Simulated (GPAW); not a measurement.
# HgS (Fm-3m) in GPAW: settings compared

Aim: see how the results for HgS move with the level of theory and the settings. Levels: PBE+D4, r2SCAN, PBE. Tasks: equation of state, band structure.

All numbers are computed with GPAW 26.7.0; they aren't measurements. Logs are shortened: lines on timing, memory, paths and dates and some standing lists are left out, and cuts for length are marked. The log counts tension as positive stress, the text compression.

## 1. The structure

The structure is cubic, space group Fm-3m (No. 225). The conventional cell has a = 5.582 Å, b = 5.582 Å, c = 5.582 Å, α = 90.00°, β = 90.00°, γ = 90.00°. Hg (site symmetry m-3m) is surrounded by 6 S at 2.79 Å. S (site symmetry m-3m) is surrounded by 6 Hg at 2.79 Å.

Measurements of this composition are mostly on another form, of space group No. 152.

## 2. Equation of state, PBE+D4

run.py

```python
import spglib
from ase import Atoms
from ase.calculators.mixing import SumCalculator
from ase.eos import EquationOfState
from ase.io import Trajectory, read
from ase.units import GPa
from dftd4.ase import DFTD4
from gpaw import GPAW, PW

atoms = read('HgS.cif')
cell, positions, numbers = spglib.find_primitive(
    (atoms.cell[:], atoms.get_scaled_positions(), atoms.numbers), symprec=1e-4)
atoms = Atoms(numbers, cell=cell, scaled_positions=positions, pbc=True)

traj = Trajectory('eos.traj', 'w')
volumes, energies = [], []
for x in [0.94, 0.96, 0.98, 1.0, 1.02, 1.04, 1.06]:
    a = atoms.copy()
    a.set_cell(atoms.cell * x**(1 / 3), scale_atoms=True)
    calc = GPAW(mode=PW(600),
                xc='PBE',
                kpts={'size': (7, 7, 7), 'gamma': True},
                occupations={'name': 'fermi-dirac', 'width': 0.05},
                nbands=18,
                convergence={'density': 1e-05, 'energy': 1e-05},
                maxiter=150,
                txt=f'eos-{x:.2f}.txt')
    a.calc = SumCalculator([calc, DFTD4(method='pbe')])
    energies.append(a.get_potential_energy())
    volumes.append(a.get_volume())
    p = -a.get_stress()[:3].mean() / GPa
    calc.write(f'eos-{x:.2f}.gpw')
    traj.write(a)
    print(f'{x:.2f} {volumes[-1]:10.4f} A^3 {energies[-1]:14.6f} eV {p:9.3f} GPa', flush=True)

v0, e0, B = EquationOfState(volumes, energies, eos='birchmurnaghan').fit()
print(f'V0 = {v0:.4f} A^3, E0 = {e0:.6f} eV, B0 = {B / GPa:.2f} GPa')
```

HgS.cif

```cif
data_HgS
_cell_length_a 5.58153000
_cell_length_b 5.58153000
_cell_length_c 5.58153000
_cell_angle_alpha 90.00000000
_cell_angle_beta 90.00000000
_cell_angle_gamma 90.00000000
_space_group_name_H-M_alt 'Fm-3m'
_space_group_name_Hall '-F 4 2 3'
_space_group_IT_number 225
loop_
_space_group_symop_operation_xyz
'x,y,z'
'-x,-y,-z'
'-y,x,z'
'y,-x,-z'
'-x,-y,z'
'x,y,-z'
'y,-x,z'
'-y,x,-z'
'x,-y,-z'
'-x,y,z'
'-y,-x,-z'
'y,x,z'
'-x,y,-z'
'x,-y,z'
'y,x,-z'
'-y,-x,z'
'z,x,y'
'-z,-x,-y'
'z,-y,x'
'-z,y,-x'
'z,-x,-y'
'-z,x,y'
'z,y,-x'
'-z,-y,x'
'-z,x,-y'
'z,-x,y'
'-z,-y,-x'
'z,y,x'
'-z,-x,y'
'z,x,-y'
'-z,y,x'
'z,-y,-x'
'y,z,x'
'-y,-z,-x'
'x,z,-y'
'-x,-z,y'
'-y,z,-x'
'y,-z,x'
'-x,z,y'
'x,-z,-y'
'-y,-z,x'
'y,z,-x'
'-x,-z,-y'
'x,z,y'
'y,-z,-x'
'-y,z,x'
'x,-z,y'
'-x,z,-y'
'x,y+1/2,z+1/2'
'-x,-y+1/2,-z+1/2'
'-y,x+1/2,z+1/2'
'y,-x+1/2,-z+1/2'
[... 63 lines left out ...]
'-z+1/2,y,-x+1/2'
'z+1/2,-x,-y+1/2'
'-z+1/2,x,y+1/2'
'z+1/2,y,-x+1/2'
'-z+1/2,-y,x+1/2'
'-z+1/2,x,-y+1/2'
'z+1/2,-x,y+1/2'
'-z+1/2,-y,-x+1/2'
'z+1/2,y,x+1/2'
'-z+1/2,-x,y+1/2'
'z+1/2,x,-y+1/2'
'-z+1/2,y,x+1/2'
'z+1/2,-y,-x+1/2'
'y+1/2,z,x+1/2'
'-y+1/2,-z,-x+1/2'
'x+1/2,z,-y+1/2'
'-x+1/2,-z,y+1/2'
'-y+1/2,z,-x+1/2'
'y+1/2,-z,x+1/2'
'-x+1/2,z,y+1/2'
'x+1/2,-z,-y+1/2'
'-y+1/2,-z,x+1/2'
'y+1/2,z,-x+1/2'
'-x+1/2,-z,-y+1/2'
'x+1/2,z,y+1/2'
'y+1/2,-z,-x+1/2'
'-y+1/2,z,x+1/2'
'x+1/2,-z,y+1/2'
'-x+1/2,z,-y+1/2'
'x+1/2,y+1/2,z'
'-x+1/2,-y+1/2,-z'
'-y+1/2,x+1/2,z'
'y+1/2,-x+1/2,-z'
'-x+1/2,-y+1/2,z'
'x+1/2,y+1/2,-z'
'y+1/2,-x+1/2,z'
'-y+1/2,x+1/2,-z'
'x+1/2,-y+1/2,-z'
'-x+1/2,y+1/2,z'
'-y+1/2,-x+1/2,-z'
'y+1/2,x+1/2,z'
'-x+1/2,y+1/2,-z'
'x+1/2,-y+1/2,z'
'y+1/2,x+1/2,-z'
'-y+1/2,-x+1/2,z'
'z+1/2,x+1/2,y'
'-z+1/2,-x+1/2,-y'
'z+1/2,-y+1/2,x'
'-z+1/2,y+1/2,-x'
'z+1/2,-x+1/2,-y'
'-z+1/2,x+1/2,y'
'z+1/2,y+1/2,-x'
'-z+1/2,-y+1/2,x'
'-z+1/2,x+1/2,-y'
'z+1/2,-x+1/2,y'
'-z+1/2,-y+1/2,-x'
'z+1/2,y+1/2,x'
'-z+1/2,-x+1/2,y'
'z+1/2,x+1/2,-y'
'-z+1/2,y+1/2,x'
'z+1/2,-y+1/2,-x'
'y+1/2,z+1/2,x'
'-y+1/2,-z+1/2,-x'
'x+1/2,z+1/2,-y'
'-x+1/2,-z+1/2,y'
'-y+1/2,z+1/2,-x'
'y+1/2,-z+1/2,x'
'-x+1/2,z+1/2,y'
'x+1/2,-z+1/2,-y'
'-y+1/2,-z+1/2,x'
'y+1/2,z+1/2,-x'
'-x+1/2,-z+1/2,-y'
'x+1/2,z+1/2,y'
'y+1/2,-z+1/2,-x'
'-y+1/2,z+1/2,x'
'x+1/2,-z+1/2,y'
'-x+1/2,z+1/2,-y'
loop_
_atom_site_label
_atom_site_type_symbol
_atom_site_symmetry_multiplicity
_atom_site_Wyckoff_symbol
_atom_site_fract_x
_atom_site_fract_y
_atom_site_fract_z
_atom_site_occupancy
Hg1 Hg 4 a 0.0000000000 0.0000000000 0.0000000000 1
S1 S 4 b 0.5000000000 0.0000000000 0.0000000000 1
```

Potentials or basis: GPAW PAW data sets (gpaw-data 1.2.1), pw.

Started as:

```bash
$ OMP_NUM_THREADS=1 python run.py
```

Standard output:

```text
__  _  _
 | _ |_)|_||  |
 |__||  | ||/\| - 26.7.0

Input parameters:
  mode=PW(ecut=600.0),
  convergence={'density': 1e-05, 'energy': 1e-05},
  kpts=MonkhorstPack(size=(7, 7, 7), gamma=True),
  maxiter=150,
  nbands=18,
  occupations=Occupations(name='fermi-dirac', width=0.05),
  xc=XC(name='PBE')

Diagonalizing LCAO Hamiltonian
Converting LCAO to pw mode

                S

       Hg

Atoms  # Å, Bohr magnetons
|   | symbol |        x |        y |        z |    initial magnetic moments |
|---|--------|----------|----------|----------|-----------------------------|
| 0 |     Hg | 0.000000 | 0.000000 | 0.000000 | ( 0.0000,  0.0000,  0.0000) |
| 1 |      S | 2.733795 | 2.733795 | 2.733795 | ( 0.0000,  0.0000,  0.0000) |

Unit cell  # Å
| periodic |        x |        y |        z |  lengths |    angles |
|----------|----------|----------|----------|----------|-----------|
|      yes | 0.000000 | 2.733795 | 2.733795 | 3.866169 | 60.000000 |
|      yes | 2.733795 | 0.000000 | 2.733795 | 3.866169 | 60.000000 |
|      yes | 2.733795 | 2.733795 | 0.000000 | 3.866169 | 60.000000 |

Number of symmetries: 48
Symmetry operations  # r_c * U_cc + t_c -> r_c
|    | kind |            matrix            |
|----|------|------------------------------|
|  0 |  σ   |  1, 0, 0,  1, 0,-1,  1,-1, 0 |
|  1 |  C2  |  1, 0, 0,  1,-1, 0,  1, 0,-1 |
|  2 |  E   |  1, 0, 0,  0, 1, 0,  0, 0, 1 |
|  3 |  σ   |  1, 0, 0,  0, 0, 1,  0, 1, 0 |
|  4 |  C4  |  1, 0,-1,  1, 0, 0,  1,-1, 0 |
|  5 |  S6  |  1, 0,-1,  1,-1, 0,  1, 0, 0 |
|  6 |  σ   |  1, 0,-1,  0, 1,-1,  0, 0,-1 |
|  7 |  C3  |  1, 0,-1,  0, 0,-1,  0, 1,-1 |
|  8 |  S6  |  1,-1, 0,  1, 0, 0,  1, 0,-1 |
|  9 |  C4  |  1,-1, 0,  1, 0,-1,  1, 0, 0 |
| 10 |  C3  |  1,-1, 0,  0,-1, 1,  0,-1, 0 |
| 11 |  σ   |  1,-1, 0,  0,-1, 0,  0,-1, 1 |
| 12 |  σ   |  0, 1, 0,  1, 0, 0,  0, 0, 1 |
| 13 |  C4  |  0, 1, 0,  0, 1,-1, -1, 1, 0 |
| 14 |  C3  |  0, 1, 0,  0, 0, 1,  1, 0, 0 |
| 15 |  S6  |  0, 1, 0, -1, 1, 0,  0, 1,-1 |
| 16 |  C2  |  0, 1,-1,  1, 0,-1,  0, 0,-1 |
| 17 |  σ   |  0, 1,-1,  0, 1, 0, -1, 1, 0 |
| 18 |  S4  |  0, 1,-1,  0, 0,-1,  1, 0,-1 |
| 19 |  C4  |  0, 1,-1, -1, 1, 0,  0, 1, 0 |
| 20 |  C3  |  0, 0, 1,  1, 0, 0,  0, 1, 0 |
| 21 |  σ   |  0, 0, 1,  0, 1, 0,  1, 0, 0 |
| 22 |  S6  |  0, 0, 1,  0,-1, 1, -1, 0, 1 |
| 23 |  C4  |  0, 0, 1, -1, 0, 1,  0,-1, 1 |
| 24 |  S4  |  0, 0,-1,  1, 0,-1,  0, 1,-1 |
| 25 |  C3  |  0, 0,-1,  0, 1,-1,  1, 0,-1 |
| 26 |  C2  |  0, 0,-1,  0,-1, 0, -1, 0, 0 |
| 27 |  S6  |  0, 0,-1, -1, 0, 0,  0,-1, 0 |
| 28 |  S4  |  0,-1, 1,  1,-1, 0,  0,-1, 0 |
| 29 |  C4  |  0,-1, 1,  0, 0, 1, -1, 0, 1 |
| 30 |  C2  |  0,-1, 1,  0,-1, 0,  1,-1, 0 |
| 31 |  σ   |  0,-1, 1, -1, 0, 1,  0, 0, 1 |
| 32 |  C3  |  0,-1, 0,  1,-1, 0,  0,-1, 1 |
| 33 |  S6  |  0,-1, 0,  0, 0,-1, -1, 0, 0 |
| 34 |  S4  |  0,-1, 0,  0,-1, 1,  1,-1, 0 |
| 35 |  C2  |  0,-1, 0, -1, 0, 0,  0, 0,-1 |
| 36 |  C2  | -1, 1, 0,  0, 1, 0,  0, 1,-1 |
| 37 |  S6  | -1, 1, 0,  0, 1,-1,  0, 1, 0 |
| 38 |  S4  | -1, 1, 0, -1, 0, 1, -1, 0, 0 |
| 39 |  C3  | -1, 1, 0, -1, 0, 0, -1, 0, 1 |
| 40 |  S6  | -1, 0, 1,  0, 0, 1,  0,-1, 1 |
| 41 |  C2  | -1, 0, 1,  0,-1, 1,  0, 0, 1 |
| 42 |  C3  | -1, 0, 1, -1, 1, 0, -1, 0, 0 |
| 43 |  S4  | -1, 0, 1, -1, 0, 0, -1, 1, 0 |
| 44 |  C2  | -1, 0, 0,  0, 0,-1,  0,-1, 0 |
| 45 |  i   | -1, 0, 0,  0,-1, 0,  0, 0,-1 |
| 46 |  σ   | -1, 0, 0, -1, 1, 0, -1, 0, 1 |
| 47 |  C2  | -1, 0, 0, -1, 0, 1, -1, 1, 0 |

BZ-sampling:
  Number of BZ points: 343
  Number of IBZ points: 20

  Monkhorst-Pack size: [7, 7, 7]
  Monkhorst-Pack shift: [0, 0, 0]

K-points  # in reciprocal-cell coordinates
|     |                                coordinates |     weight |
|-----|--------------------------------------------|------------|
|   0 | (  0.00000000,   0.00000000,   0.00000000) | 0.00291545 |
|   1 | (  0.14285714,   0.14285714,   0.00000000) | 0.01749271 |
|   2 | (  0.14285714,   0.14285714,   0.14285714) | 0.02332362 |
|   3 | (  0.28571429,   0.14285714,   0.14285714) | 0.03498542 |
[... 4 lines left out ...]
|   8 | (  0.42857143,   0.28571429,  -0.42857143) | 0.13994169 |
|   9 | (  0.42857143,   0.28571429,  -0.28571429) | 0.06997085 |
| ... |                                            |            |
|  19 | (  0.42857143,   0.42857143,   0.42857143) | 0.02332362 |

Plane wave coefficients: 1374
Cutoff: 600.0 eV

Spin-components: 1 (collinear spins)
Bands:           18
Projectors:      11
Spin-degeneracy: 2
Datatype:        complex128

Parallelization:
  kpt:    1
  domain: 1
  band:   1

Density:
  Valence electrons: 24.0
  Components: 1
  Grid points: [24 24 24]
  Charge: 0.0  # |e|

Potential:
  Grid points: [24 24 24]

species:
  Hg:
    name:    Mercury
    Z:       80.0
    valence: 18
    core:    62
    charge:  0.0  # [|e|]
    compensation charges:
      type: gauss
      rc: 0.41  # [Å]
      lmax: 2
    cutoffs:
      filter: 2.17  # [Å]
      core: 2.06  # [Å]
    projectors
    | kind |    occ | energy [eV] | rcut [Å] |
    |------|--------|-------------|----------|
    |   6s |  2.000 |      -6.783 |    1.307 |
    |   5p |  6.000 |     -66.572 |    1.291 |
    |   6p |  0.000 |      -1.056 |    1.291 |
    |   5d | 10.000 |      -9.891 |    1.302 |
    |    s |        |      20.429 |    1.307 |
    |    d |        |      17.320 |    1.302 |

    Using partial waves for Hg as LCAO basis

  S:
    name:    Sulfur
    Z:       16.0
    valence: 6
    core:    10
    charge:  0.0  # [|e|]
    compensation charges:
      type: gauss
      rc: 0.24  # [Å]
      lmax: 2
    cutoffs:
      filter: 1.77  # [Å]
      core: 1.66  # [Å]
    projectors
    | kind |    occ | energy [eV] | rcut [Å] |
    |------|--------|-------------|----------|
    |   3s |  2.000 |     -17.254 |    0.974 |
    |   3p |  4.000 |      -7.008 |    0.979 |
    |    s |        |       9.957 |    0.974 |
    |    p |        |      20.203 |    0.979 |
    |    d |        |       0.000 |    0.900 |

    Using partial waves for S as LCAO basis

Reference energy: -544013.398625  # eV

eigensolver:
  PPCG
  Converge bands: occupied
  niter=2

density mixing:
  MSR1-Mixer
  Pratt-step length: 0.05
  Maximum mixing coefficient: 0.75
  Old densities: 10
  SVD Regularization: 0.005
  Good broyden scale: 1.0
  Trust region scale: 1.0
  Backstep threshold: 4.0
  History deletion threshold: 6.0
  Fourier metric: weight=20.0, sigma=0.015

occupation numbers:
  Fermi-Dirac:
    width: 0.0500  # eV

poisson solver:
  ecut: 4800.0  # eV

xc functional:
  name: PBE with 2 nearest neighbor stencil

convergence criteria:
- Maximum integral of absolute [dens]ity change: 1e-05 electrons / valence electron
- Maximum [total energy] change in last 3 cyles: 1e-05 eV / valence electron
- Maximum integral of absolute [eigenst]ate change: 4e-08 eV^2 / valence electron
maximum number of iterations: 150

SCF iterations
|iter     | |      energy | eigst |  dens |
|---------|-|-------------|-------|-------|
|iter:   1| |   -5.315224 | -0.14 |       |
|iter:   2| |   -5.221272 | -2.13 | -1.29 |
|iter:   3| |   -4.965717 | -1.75 | -1.33 |
|iter:   4| |   -4.981672 | -2.55 | -1.85 |
|iter:   5| |   -4.987910 | -3.16 | -2.23 |
|iter:   6| |   -4.988515 | -4.37 | -3.04 |
|iter:   7| |   -4.988588 | -5.14 | -3.75 |
|iter:   8| |   -4.988590c| -6.46 | -4.34 |
|iter:   9| |   -4.988590c| -7.60c| -5.00 |
|iter:  10| |   -4.988590c| -7.82c| -5.51c|

Converged in 10 steps
Energy contributions relative to reference atoms: (reference = -544013.398625)

Energy contributions:
  Kinetic:          32.064057
  Coulomb:         -26.161185
  Zero:             -2.115490
  External:          0.000000
  Xc:               -8.771814
  Entropy:          -0.008316
  Spinorbit:         0.000000
  ----------------------------
  Free energy:      -4.992748
  Extrapolated:     -4.988590

dipole moment: (-18.703822, -18.703822, -18.703822)  # |e|*Ang

Fermi level: 6.668
Eigenvalues  # (at kpt = [0.000, 0.000, 0.000])
| band index |      eig [eV] | occ [0-2] |
|------------|---------------|-----------|
|          0 |       -56.260 |     2.000 |
|        ... |               |           |
|          5 |         0.047 |     2.000 |
|          6 |         0.047 |     2.000 |
|          7 |         0.056 |     2.000 |
|          8 |         0.056 |     2.000 |
|          9 |         5.186 |     2.000 |
|         10 |         5.186 |     2.000 |
|         11 |         5.186 |     2.000 |
|         12 |         6.025 |     2.000 |
|         13 |        16.130 |     0.000 |
|         14 |        16.130 |     0.000 |
|         15 |        16.130 |     0.000 |
|         16 |        17.240 |     0.000 |
|         17 |        17.910 |     0.000 |

No gap
No difference between direct/indirect transitions

Stress tensor  # eV/Ang^3
|         x |         y |         z |
|-----------|-----------|-----------|
| -0.029542 | -0.000000 |  0.000000 |
| -0.000000 | -0.029542 |  0.000000 |
|  0.000000 |  0.000000 | -0.029542 |

# Writing to eos-0.94.gpw (mode='')
```

It took 74 s on 1 thread of Arm Neoverse V2, shared host; peak memory 0.25 GiB.

What came out:

```yaml
Equilibrium_volume: 20.88 Å³/atom
Bulk_modulus: 76 GPa
Pressure_derivative_of_the_bulk_modulus: 5.1
```

Energy against volume, from the lowest point:
| volume (Å³/atom) | energy (meV/atom) |
| --- | --- |
| 20.431 | 2.38 |
| 20.866 | 0.00 |
| 21.301 | 1.94 |
| 21.736 | 7.70 |
| 22.170 | 16.83 |
| 22.605 | 28.89 |
| 23.040 | 43.55 |

Spin-orbit coupling is left out, which matters for the levels of Hg.

[end of part 1 of 2]
